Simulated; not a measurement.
Wanted: the native input for a run.

```yaml
Task: band structure
Functional: PBEsol
Potentials_or_basis: all-electron LAPW, scalar-relativistic
Cutoff: 164 eV (chosen from the basis error)
Basis_error_allowed: 0.001 eV/atom
k_mesh: 7 × 7 × 7
Occupations: fermi-dirac, width 0.05 eV
Spin: no spin polarisation
```

The system is LaBi.

```
CELL_PARAMETERS angstrom
0.00000 3.28250 3.28250
3.28250 0.00000 3.28250
3.28250 3.28250 0.00000
ATOMIC_POSITIONS crystal
Bi 0.50000 0.50000 0.50000
La 0.00000 0.00000 0.00000
```

One way to write it, as run:

input.yaml

```yaml
crystal:
  lattice:
    - [0.0, 3.2825, 3.2825]
    - [3.2825, 0.0, 3.2825]
    - [3.2825, 3.2825, 0.0]
  atoms:
    - { symbol: Bi, position: [0.5, 0.5, 0.5] }
    - { symbol: La, position: [0.0, 0.0, 0.0] }
kpoints:
  mp_grid: { grid: [7, 7, 7] }
  band_path:
    path:
      - [0.0, 0.0, 0.0]
      - [0.5, 0.0, 0.5]
      - [0.5, 0.25, 0.75]
      - [0.375, 0.375, 0.75]
      - [0.0, 0.0, 0.0]
      - [0.5, 0.5, 0.5]
      - [0.625, 0.25, 0.625]
      - [0.5, 0.25, 0.75]
    npoints: 8
scf:
  occupations: { method: fermi_dirac, width: 0.05 }
hamiltonian:
  xc: pbesol
  pseudopotentials: { kind: all_electron, lapw: { basis_error: 0.001 } }
output:
  forces: true
  stress: true
  eigenvalues: true
```

Potentials or basis: all-electron LAPW, scalar-relativistic.

Run with:

```console
$ dft run input.yaml --threads 2 --pin off --max-ram 6144MiB --backend cpu --events-out ev --progress --plain --runs-dir out
```

It gave:

- Pressure: -0.1 GPa
- Band gap along the path: none (metal or under the smearing width)

Caveat: spin-orbit coupling is left out, which moves the levels of the heavy elements.

Run time: 7.8 s on 2 threads of Arm Neoverse V1 (shared host), peak memory 0.3 GiB.
